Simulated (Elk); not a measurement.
## ZnS: changing the functional

```xyz
4
Lattice="3.8110 0.0000 0.0000 -1.9055 3.3004 0.0000 0.0000 0.0000 6.2340" Properties=species:S:1:pos:R:3 pbc="T T T"
Zn    1.9055    1.1001    3.1170
Zn    0.0000    2.2003    0.0000
S     1.9055    1.1001    5.5171
S     0.0000    2.2003    2.4001
```

Kept alike: task band structure; k mesh 8 × 8 × 5; occupations fermi-dirac, width 0.05 eV; no spin polarisation. Program: Elk, all-electron APW+lo. The mesh is that of the run's cell of 4 atoms. No spin-orbit coupling.

```csv
functional,band gap (eV)
LDA,1.989
PBEsol,2.106
TB-mBJ,3.897
```

Gaps are the smaller of the mesh's and the band path's.

**Question.** What does the functional change here?

**Answer.** The band gap runs from 1.989 (LDA) to 3.897 eV (TB-mBJ).

Wall times with 4 atoms in the input: LDA band structure, 57 s; PBEsol band structure, 59 s; TB-mBJ band structure, 5.4 min. They ran on 8 threads of Arm Neoverse V2. This isn't a like-for-like benchmark. The hosts were shared with other jobs.
